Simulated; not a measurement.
**Phonon dispersion of NbB2**

The calculation used DFT PBE, scalar-relativistic, plane waves, PAW. Plane waves to 420 eV; Γ-centred k mesh 18×18×14; Fermi-Dirac smearing of 0.15 eV. No spin polarisation. Phonons by linear response, acoustic sum rule imposed.

Relaxed structure:
```xyz
3
Lattice="3.1085 0.0000 0.0000 -1.5542 2.6920 0.0000 0.0000 0.0000 3.3315" Properties=species:S:1:pos:R:3 pbc="T T T"
Nb    0.0000    0.0000    0.0000
B     0.0000    1.7947    1.6658
B     1.5542    0.8973    1.6658
```

It was relaxed at this level from a cell as deposited in COD. In a metal, frequencies and elastic constants depend on the k mesh and the smearing, soft modes and shear constants most. The q mesh is coarse, so values between its points are rough.

Force constants from linear response on a 3×3×2 q mesh.

Path: Γ–M–K–Γ–A–L–H–A | L–M | H–K. Only the points of the 3×3×2 mesh were computed; the rest is interpolation, which is rough on so few points. On the mesh no mode is imaginary. Distance along the path (Å⁻¹), then the branches (cm⁻¹, negative for imaginary):
```
0.000  0 0 0 412 412 470 543 786 786
0.292  85 87 130 423 445 474 537 780 784
0.584  145 154 206 454 482 521 536 764 776
0.875  175 191 236 480 493 508 638 747 760
1.167  183 202 245 471 508 512 695 738 740
1.335  184 204 243 471 505 519 693 722 759
1.504  187 210 238 471 495 538 688 708 779
1.672  190 217 232 473 484 561 683 697 794
1.841  192 225 225 476 476 571 687 687 799
2.178  185 207 233 484 485 535 652 728 782
2.515  158 170 216 473 485 512 565 765 768
2.851  96 99 145 427 456 475 535 778 782
3.188  0 0 0 412 412 470 543 786 786
3.424  63 63 88 412 412 480 544 783 783
3.660  115 115 154 413 413 506 548 776 776
3.896  149 149 190 414 414 534 552 768 768
4.131  160 160 201 414 414 546 554 765 765
4.423  164 171 188 425 448 539 549 767 774
4.715  166 172 197 449 522 527 552 765 782
5.007  152 182 223 471 508 569 619 757 763
5.298  148 187 234 480 504 580 697 711 751
5.467  149 191 234 491 511 579 693 705 751
5.635  151 202 234 524 528 576 683 687 749
5.804  154 216 231 548 568 571 662 668 746
5.972  154 226 226 562 562 599 652 652 745
6.309  154 206 226 540 541 563 606 732 752
6.646  161 181 202 476 530 537 547 764 778
6.983  165 174 184 430 457 538 548 767 776
7.320  160 160 201 414 414 546 554 765 765
7.438  150 187 234 481 504 576 699 711 751
7.673  161 192 237 490 505 548 706 710 748
7.909  174 197 242 502 507 507 700 726 743
8.145  182 201 244 476 508 510 696 736 740
8.263  154 226 226 562 562 599 652 652 745
8.498  161 225 225 551 551 595 657 657 753
8.734  175 224 224 521 521 585 670 670 772
8.970  187 225 225 490 490 575 682 682 791
9.206  192 225 225 476 476 571 687 687 799
```

The PBE phonon run behind this took 7.8 min on one thread of Intel Xeon 6975P-C (Granite Rapids), with a peak memory of 1.6 GiB. Command: `dft run input.yaml --threads 1 --pin off --max-ram 2560MiB --backend cpu --events-out ev --progress --plain --runs-dir out`. The host was shared with other jobs. The program was a development build.
